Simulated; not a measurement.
# CaS (Oldhamite) (Fm-3m) in the unnamed code: band structure with HSE06

Aim: the band structure of CaS (Oldhamite) with HSE06.

Program: the unnamed code. These are calculated values, not measurements. Logs are shortened: lines on timing, memory, paths and dates and some standing lists are left out, and cuts for length are marked.

**1. Starting point**

The structure is cubic, space group Fm-3m (No. 225). Conventional cell: a = 5.686 Å, b = 5.686 Å, c = 5.686 Å, α = 90.00°, β = 90.00°, γ = 90.00°. Ca (site symmetry m-3m) is surrounded by 6 S at 2.84 Å. S (site symmetry m-3m) has 6 Ca at 2.84 Å as nearest neighbours.

**2. Band structure, HSE06**

input reads:

```
crystal:
  lattice:
    - [0.0, 2.843, 2.843]
    - [2.843, 0.0, 2.843]
    - [2.843, 2.843, 0.0]
  atoms:
    - { symbol: Ca, position: [0.0, 0.0, 0.0] }
    - { symbol: S, position: [0.5, 0.5, 0.5] }
hamiltonian:
  xc: hse06
  pseudopotentials: { kind: paw }
kpoints:
  mp_grid: { grid: [6, 6, 6] }
  band_path:
    path:
      - [[0.0, 0.0, 0.0], [0.5, 0.0, 0.5], [0.5, 0.25, 0.75], [0.375, 0.375, 0.75], [0.0, 0.0, 0.0], [0.5, 0.5, 0.5], [0.625, 0.25, 0.625], [0.5, 0.25, 0.75], [0.5, 0.5, 0.5], [0.375, 0.375, 0.75]]
      - [[0.625, 0.25, 0.625], [0.5, 0.0, 0.5]]
    npoints: 4
scf:
  occupations: { method: fermi_dirac, width: 0.05 }
  n_extra_bands: 6
output:
  forces: true
  stress: true
  eigenvalues: true
  fatbands: false
```

Potentials or basis: unnamed-code PAW.

The program printed:

```text
Warning: output.stress: scf.convergence.dr2_threshold = 1e-7 eV (the SCF's general default) is looser than the 2e-10 eV advised for a printed stress (1e-10 eV for each atom of the cell: 2). What an SCF threshold leaves in a stress goes as its square root, and in the free energy as the threshold itself, and one threshold admits the most on a small cell: of the crystals measured, under no hybrid functional and no lock of the moments, on runs that ended without the residual-converged pass, on stresses that held no estimate of that error, the worst erred by over 100 MPa in a component at 1e-7 eV an atom and by under 5 at 1e-10. Set scf.convergence.dr2_threshold to 2e-10 eV or tighter. The threshold is an SCF's pass mark: one that does not reach it within its budget of iterations ends unconverged, or closes short of it on a stop that the run arms, and scf.convergence.dr2_threshold's page says what that costs each kind of run
Warning: output.stress: scf.exx.energy_threshold = 1e-6 eV is looser than the 2e-8 eV advised for a stress under a hybrid functional (1e-8 eV for each atom of the cell: 2). Every SCF of the exchange loop can meet its threshold on dr2 while the loop round them stops early: no threshold on dr2 bounds what that leaves in the stress. Set scf.exx.energy_threshold to 2e-8 eV or tighter. The threshold is the loop's pass mark: a loop that does not reach it within its budget of cycles ends unconverged, and scf.exx.energy_threshold's page has the law
scf.n_extra_bands = 6 over 8 filled bands (N_el = 16.0): the run solves 14 bands
GPUs: using 1 of 1 available (devices: 1).
Engine: dft, x86_64-unknown-linux-gnu
Pseudopotentials: kind: paw
Pseudopotential: Ca, paw, valence charge 10, recommended cutoff 420 eV (normal), Ca.paw
Pseudopotential: S, paw, valence charge 6, recommended cutoff 420 eV (normal), S.paw
Functional definition: HSE06
  parameter a = 0.25
  parameter omega = 0.11/bohr
  exchange = pbe_x - a*pbe_x_sr(omega) + a*exact_x_sr(omega)
  correlation = pbe_c
device memory: the entry about to start is reckoned to put 0.5 GiB on a device that reports 47.9 GiB free (of which the cap on the GPU budget leaves the run 18.0 GiB)
GPU FFT provider: cuFFT
GPU libraries: cuBLAS 13.8.2, cuFFT 12.4.0, cuSOLVER 12.3.4
Crystal: 2 atoms, lattice volume = 45.958 Å³
Basis set: ecut = 420 eV, 893 PW (Γ), exchange–correlation on 54×54×54 points (8 copies of the dense FFT grid, shifted against one another)
Bands: 14, of which v1, the nominal top of the filled ones, is band 8 counted from 1 (7 counted from 0)
Symmetry: 48 space group operations
Space group: Fm-3m (ITA 225), of the structure as read, at distance tolerance 3.6e-5 Å
k-points: 16 of 216
Non-local potential: Ca, projectors of the file, l = 0: 3, l = 1: 2, l = 2: 2
Non-local potential: S, projectors of the file, l = 0: 2, l = 1: 2, l = 2: 2
PAW form: soft (Blöchl's): semilocal exchange-correlation on the pseudo side does not see the compensation charge
PAW frozen core: Ca, regenerated for the run's functional, and the local potential with it (the file was generated under x = pbe(κ = 0.804, μ = 0.2195149727645171), c = pbe(β = 0.06672455060314922))
PAW frozen core: S, regenerated for the run's functional, and the local potential with it (the file was generated under x = pbe(κ = 0.804, μ = 0.2195149727645171), c = pbe(β = 0.06672455060314922))
PAW one-centre angular grid: Ca, 110 points (default); XC on 64 Gauss nodes
PAW one-centre angular grid: S, 110 points (default); XC on 64 Gauss nodes
Initial density: superposition of atomic densities (neutral atoms: chi_scale 0, normalization atom), corrected by the library's trained network
Initial wavefunctions: pseudopotential atomic-orbital guess
GPU buffer pool allocated for 19683 grid points (all kernels)
GPU transforms: local potential and band sums: pruned to the plane-wave sphere, on 25×27×27
Functional: x = pbe(κ = 0.804, μ = 0.2195149727645171), c = pbe(β = 0.06672455060314922), warm-up for x = pbe(κ = 0.804, μ = 0.2195149727645171) + 0.25 (exact − pbe) at short range (hse, ω = 0.20786987370883472 Å⁻¹), c = pbe(β = 0.06672455060314922); HSE06 as pw.x's `hse` composes it (authors' and Libxc's form: `xc: wpbeh`)
SCF iter   1: F=—  HF=-2723.258615 eV  |F-HF|=—  |Δ(HF+E_count)|=         —  Δρ=7.08e-4  dr2=3.44e-4  ethr=1.77e-3  ⟨swp⟩=2.0  Hψ=1736  notcnv=0
preconditioner: auto → none  [insulator: Δε(μ)=2.334 eV  Ē_g=16.909 eV  σ=0.050 eV  W_gap=1.00  n_scr=14 (ndim 8)  ℏωp=20.5 eV  f_vac=0.000  D(μ)=0.00/eV (n_scr^D=0)]
iter 2 solved again at ethr=1.14e-7 eV; its pass at ethr=2.15e-6 eV (dr2=1.82e-5 eV) is discarded
SCF iter   2: F=-2723.258564 eV  HF=-2723.258547 eV  |F-HF|=1.74e-5  |Δ(HF+E_count)|=   6.80e-5  Δρ=2.00e-4  dr2=1.80e-5  ethr=1.14e-7  ⟨swp⟩=2.7  Hψ=860  notcnv=0
SCF 1 stopped early in 2 iterations: F = -2723.258564 eV  dr2 = 1.80e-5
device memory: the entry about to start is reckoned to put 1.1 GiB on a device that reports 46.3 GiB free (of which the cap on the GPU budget leaves the run 18.0 GiB)
GPU FFT provider: cuFFT
GPU libraries: cuBLAS 13.8.2, cuFFT 12.4.0, cuSOLVER 12.3.4
Initial density: handed on by an earlier stage of this run
Initial wavefunctions: those handed on with the density
GPU buffer pool allocated for 19683 grid points (all kernels)
GPU transforms: local potential and band sums: pruned to the plane-wave sphere, on 25×27×27
Functional: x = pbe(κ = 0.804, μ = 0.2195149727645171) + 0.25 (exact − pbe) at short range (hse, ω = 0.20786987370883472 Å⁻¹), c = pbe(β = 0.06672455060314922); HSE06 as pw.x's `hse` composes it (authors' and Libxc's form: `xc: wpbeh`)
Exchange kernel: α = 0.2500, screened, ω = 0.2079 Å⁻¹, Wigner–Seitz truncation, v(0) = 1046.6555 eV·Å³, q-mesh 6×6×6, nearest image of the exchange supercell L = 24.12 Å, pair-density grid 15×15×15, without the augmentation charges, whose exchange is taken in its separable form by FFT convolution over the k-point mesh (sized by the pseudopotential files, 24×24×24 at the most), smooth part of the exact exchange by density-matrix convolution in up to 2.12 GiB of GPU memory as planned if the GPU has room (build and FFT work areas not counted)
Frozen-core exchange: fock
SCF iter   1: F=—  HF=-2724.804842 eV  |F-HF|=—  |Δ(HF+E_count)|=         —  Δρ=4.12e-3  dr2=1.43e-2  ethr=1.13e-6  ⟨swp⟩=9.5  Hψ=1331  notcnv=0
preconditioner: auto → none  [insulator: Δε(μ)=3.468 eV  Ē_g=11.829 eV  σ=0.050 eV  W_gap=1.00  n_scr=14 (ndim 8)  ℏωp=15.5 eV  f_vac=0.000  D(μ)=0.00/eV (n_scr^D=0)]
SCF iter   2: F=—  HF=-2724.799044 eV  |F-HF|=—  |Δ(HF+E_count)|=   5.80e-3  Δρ=1.74e-3  dr2=1.34e-3  ethr=1.13e-6  ⟨swp⟩=4.4  Hψ=852  notcnv=0
SCF iter   3: F=—  HF=-2724.802353 eV  |F-HF|=—  |Δ(HF+E_count)|=   3.31e-3  Δρ=9.40e-4  dr2=3.70e-4  ethr=1.13e-6  ⟨swp⟩=4.5  Hψ=762  notcnv=0
SCF iter   4: F=—  HF=-2724.802226 eV  |F-HF|=—  |Δ(HF+E_count)|=   1.26e-4  Δρ=3.45e-4  dr2=5.24e-5  ethr=1.13e-6  ⟨swp⟩=2.3  Hψ=358  notcnv=0
SCF iter   5: F=—  HF=-2724.802216 eV  |F-HF|=—  |Δ(HF+E_count)|=   1.05e-5  Δρ=2.24e-5  dr2=6.09e-6  ethr=2.41e-7  ⟨swp⟩=2.0  Hψ=352  notcnv=0
SCF iter   6: F=—  HF=-2724.802262 eV  |F-HF|=—  |Δ(HF+E_count)|=   4.67e-5  Δρ=7.94e-5  dr2=5.44e-6  ethr=9.44e-10  ⟨swp⟩=5.3  Hψ=979  notcnv=0  defer=1
SCF iter   7: F=-2724.802260 eV  HF=-2724.802260 eV  |F-HF|=6.81e-9  |Δ(HF+E_count)|=   1.93e-6  Δρ=7.81e-6  dr2=1.48e-7  ethr=9.44e-10  ⟨swp⟩=4.9  Hψ=574  notcnv=0
SCF 2 stopped early in 7 iterations: F = -2724.802260 eV  dr2 = 1.48e-7
hybrid outer 1: dexx = +4.032e-3 eV, tail = 4.75e-6 eV
GPU FFT provider: cuFFT
GPU libraries: cuBLAS 13.8.2, cuFFT 12.4.0, cuSOLVER 12.3.4
GPU buffer pool allocated for 19683 grid points (all kernels)
GPU transforms: local potential and band sums: pruned to the plane-wave sphere, on 25×27×27
Exchange kernel: α = 0.2500, screened, ω = 0.2079 Å⁻¹, Wigner–Seitz truncation, v(0) = 1046.6555 eV·Å³, q-mesh 6×6×6, nearest image of the exchange supercell L = 24.12 Å, pair-density grid 15×15×15, without the augmentation charges, whose exchange is taken in its separable form by FFT convolution over the k-point mesh (sized by the pseudopotential files, 24×24×24 at the most), smooth part of the exact exchange by density-matrix convolution in up to 2.12 GiB of GPU memory as planned if the GPU has room (build and FFT work areas not counted)
Frozen-core exchange: fock
SCF iter   1: F=—  HF=-2724.802250 eV  |F-HF|=—  |Δ(HF+E_count)|=         —  Δρ=3.39e-5  dr2=2.57e-7  ethr=1.48e-7  ⟨swp⟩=4.6  Hψ=617  notcnv=0
preconditioner: auto → none  [insulator: Δε(μ)=3.399 eV  Ē_g=11.705 eV  σ=0.050 eV  W_gap=1.00  n_scr=14 (ndim 8)  ℏωp=15.5 eV  f_vac=0.000  D(μ)=0.00/eV (n_scr^D=0)]
SCF iter   2: F=—  HF=-2724.802250 eV  |F-HF|=—  |Δ(HF+E_count)|=   6.97e-8  Δρ=1.39e-5  dr2=2.05e-8  ethr=1.27e-9  ⟨swp⟩=3.1  Hψ=449  notcnv=0
SCF iter   3: F=-2724.802250 eV  HF=-2724.802250 eV  |F-HF|=1.51e-9  |Δ(HF+E_count)|=   3.52e-9  Δρ=1.76e-6  dr2=6.63e-9  ethr=9.71e-11  ⟨swp⟩=3.6  Hψ=517  notcnv=0
SCF 3 converged in 3 iterations: F = -2724.802250 eV  dr2 = 6.63e-9
  Residual-converged pass: ⟨swp⟩=2.9  Hψ=398  notcnv=0  max |occ|·‖R‖ = 2.4e-6 eV (tolerance 2.4e-6 eV)  dr2=6.74e-9  dr2_onsite=8.04e-11  max |Δocc| = 7.8e-27
hybrid outer 2: dexx = +5.533e-8 eV, tail = 1.48e-8 eV, Δε = 8.28e-4 eV (about 5.18e-5 eV left of the loop's levels)
device memory: the entry about to start is reckoned to put 0.4 GiB on a device that reports 46.3 GiB free (of which the cap on the GPU budget leaves the run 18.0 GiB)
NSCF: frozen V_eff on 42 k-points, pencils in batches of 32, up to order 64
hybrid SCF converged: 2 outer / 10 inner (+2 warm-up), last move |dexx| = 5.53e-8 eV, tail = 1.48e-8 eV
Stability not checked: this state was not tested for a lower state beside it, because the functional holds exact exchange (a hybrid, or Hartree-Fock), whose exchange loop this test does not read (fock_operator; see scf.lower_state_search)
Free energy (F): -2724.802250 eV
Frozen-core exchange: fock
Harris-Foulkes:  -2724.802250 eV  (|F-HF|=1.51e-9)
Internal energy: -2724.802250 eV  (E = F + TS)
E sigma→0 (E₀):  -2724.802250 eV
Fermi energy:    7.088308 eV
--- Per-component energies (eV) ---
  E_band       = -161.883328
  E_kinetic    = 386.401001
  E_local      = -819.462029  (includes V_loc(G=0)·N_el)
  E_nonlocal   = 91.177048
  E_hartree    = 268.723824
  E_xc         = -189.035944
  E_vxc        = -207.795263  (∫ρ·V_xc dr)
  E_exx        = -40.182779  (= α·E_x^exact, valence–valence)
  E_paw        = -1467.043702  (= ΣΔE_a)
  E_vpaw       = -69.286027  (= ΣTr[D̂ρ^β])
  E_aug_tail   = -0.000004  (compensation charges beyond the density's cutoff)
  E_ewald      = -955.134092
  E_core_change = -0.245574  (= ΣΔE_core)
  E_smearing   = -0.000000  (= −TS)
  E_closure    = -0.000000  (closes the sum)
  Σ components = -2724.802250   (vs F -2724.802250, Δ=0.00e0)
--- Forces (eV/Å), atoms counted from 1 ---
  atom   1  Ca    -0.00000000     0.00000000     0.00000000
  atom   2  S     -0.00000000     0.00000000     0.00000000
  max |Σ_I F_I| component: 7.27e-27 eV/Å
--- Stress (GPa, compression-positive) ---
        0.404583      -0.000000      -0.000000
        0.000000       0.404583       0.000000
       -0.000000       0.000000       0.404583
  P = ⅓ Tr σ = 0.4046 GPa (4.046 kbar)
--- Band table (eV; the first three rows and the last of 16) ---
  k-point 0: bands = ["-36.7910", "-16.2943", "-16.2943", "-16.2943", "-7.1270", "5.3890", "5.3890", "5.3890", "10.6027", "10.8657", "10.8657", "10.8657", "11.5366", "11.5366"]
  k-point 1: bands = ["-36.7879", "-16.3429", "-16.2971", "-16.2971", "-6.9172", "4.2807", "5.0133", "5.0133", "10.7783", "11.3040", "11.3040", "11.9446", "12.2817", "12.2817"]
  k-point 2: bands = ["-36.7817", "-16.4370", "-16.3027", "-16.3027", "-6.4613", "2.6749", "4.4151", "4.4151", "11.0599", "12.3773", "12.3773", "13.4594", "13.9443", "13.9443"]
  k-point 15: bands = ["-36.7745", "-16.4097", "-16.3685", "-16.3561", "-6.3174", "3.0918", "3.8426", "3.8827", "10.2209", "12.6911", "12.8359", "13.5563", "14.0041", "14.6888"]
```

It took 35 s on 1 × NVIDIA H100 80GB HBM3 with 2 threads of AMD EPYC 7R13 (Zen 3), shared host; peak memory 1.9 GiB.

Results:

| Item | Value |
| --- | --- |
| Free energy | -2724.8022 eV |
| Pressure | 0.4 GPa |
| Band gap on the k mesh | 3.40 eV, indirect (least direct gap 4.31 eV) |
| Band gap along the path | 3.40 eV, indirect (least direct gap 4.31 eV) |

Levels at the corners of the path, in eV from the valence-band top:
```csv
point,band 5,band 6,band 7,band 8,band 9,band 10,band 11,band 12
Γ,-12.52,0.00,0.00,0.00,5.21,5.48,5.48,5.48
X,-11.80,-2.56,-0.91,-0.91,3.40,7.14,7.14,8.51
W,-11.67,-1.97,-1.97,-1.68,6.15,6.15,7.37,8.11
K,-11.69,-2.27,-2.04,-1.12,4.84,7.91,7.92,8.16
Γ,-12.52,0.00,0.00,0.00,5.21,5.48,5.48,5.48
L,-11.60,-3.40,-1.22,-1.22,6.19,7.67,7.91,7.91
U,-11.69,-2.27,-2.04,-1.12,4.84,7.91,7.92,8.16
W,-11.67,-1.97,-1.97,-1.68,6.15,6.15,7.37,8.11
L,-11.60,-3.40,-1.22,-1.22,6.19,7.67,7.91,7.91
K,-11.69,-2.27,-2.04,-1.12,4.84,7.91,7.92,8.16
U,-11.69,-2.27,-2.04,-1.12,4.84,7.91,7.92,8.16
X,-11.80,-2.56,-0.91,-0.91,3.40,7.14,7.14,8.51
```

Caveat: the PAW data sets come from PBE, with cores solved anew for the run's functional, which leaves a small shift of forces and pressure; the thresholds are loose for stress.
